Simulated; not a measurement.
A plane-wave DFT run (scalar-relativistic PAW potentials unless the input names others): input and command.

```yaml
crystal:
  lattice:
    - [0.0, 3.9158, 3.9158]
    - [3.9158, 0.0, 3.9158]
    - [3.9158, 3.9158, 0.0]
  atoms:
    - { symbol: Pt, position: [0.0, 0.0, -0.0541733578] }
    - { symbol: Pt, position: [0.0, 0.0, 0.5] }
    - { symbol: Pt, position: [0.0, 0.5, 0.0] }
    - { symbol: Pt, position: [0.0, 0.5, 0.5] }
    - { symbol: Pt, position: [0.5, 0.0, 0.0] }
    - { symbol: Pt, position: [0.5, 0.0, 0.5] }
    - { symbol: Pt, position: [0.5, 0.5, 0.0] }
    - { symbol: Pt, position: [0.5, 0.5, 0.5] }
basis:
  ecutwfc: 420
kpoints:
  mp_gri: { grid: [10, 10, 10] }
hamiltonian:
  xc: pbesol
scf:
  occupations: { method: gaussian, width: 0.15 }
  max_iter: 50
output:
  forces: true
  eigenvalues: true
  stress: true
```

```bash
dft run input.yaml --threads 2 --pin off --max-ram 5120MiB --backend cpu --events-out ev --progress --plain --runs-dir out
```

Question: What is wrong with this input?

Answer: The program refuses it, because of a misspelt key (the key kpoints.mp_grid typed as mp_gri). With the key spelt rightly it is accepted.

Abridged log:
```
Error: YAML parse error: error: line 18 column 3: unknown field `mp_gri`, expected one of mp_grid, list, band_path, initial_grid, further_shifts
  --> <input>:18:3
   |
16 |   ecutwfc: 420
17 | kpoints:
18 |   mp_gri: { grid: [10, 10, 10] }
   |   ^ unknown field `mp_gri`, expected one of mp_grid, list, band_path, initial_grid, further_shifts
19 | hamiltonian:
20 |   xc: pbesol
   |
```